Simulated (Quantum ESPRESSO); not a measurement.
## CaH2O2 (Portlandite): dielectric tensor and Born charges under several settings

```
CELL_PARAMETERS angstrom
3.58900 0.00000 0.00000
-1.79450 3.10817 0.00000
0.00000 0.00000 4.91100
ATOMIC_POSITIONS crystal
Ca 0.00000 0.00000 0.00000
O 0.66667 0.33333 0.23410
O 0.33333 0.66667 0.76590
H 0.66667 0.33333 0.42850
H 0.33333 0.66667 0.57150
```

All runs used Quantum ESPRESSO 7.5; k mesh 6 × 6 × 4, shifted; given cell; no spin polarisation; cutoff 612 eV; occupations smeared at first, fixed for the response.

```tsv
level	potentials	pressure (GPa)	ε∞ (diagonal)	Born charge of atom 1 (e)
LDA	GBRV 1.5 LDA	-1.4	2.81, 2.81, 2.56	2.27
PBEsol	GBRV 1.5 PBEsol	1.4	2.78, 2.78, 2.54	2.28
WC	GBRV 1.5 PBE	?	?	?
BLYP	GBRV 1.5 PBE	5.7	2.68, 2.68, 2.49	2.27
AM05	GBRV 1.5 PBE	2.7	2.75, 2.75, 2.52	2.28
```

What stands in the row left open?

Pressure 1.5 GPa; ε∞ 2.78, 2.78, 2.54; Born charge of atom 1 2.27 e.

Caveats: the potentials were made for another functional, which shifts forces and pressure (some runs); the cell is more than 3 GPa from zero pressure, which shifts response properties (some runs).

For the row left open. Caveat: the potentials were made for another functional, which shifts forces and pressure.

Cost: 5 timed runs behind this (inputs of 5 atoms) took 5.1 to 6.1 min of wall time each (median 5.9 min), on one thread of Intel Xeon at 2.5 GHz (Skylake/Cascade Lake). The hosts were shared with other jobs, which can slow a run.
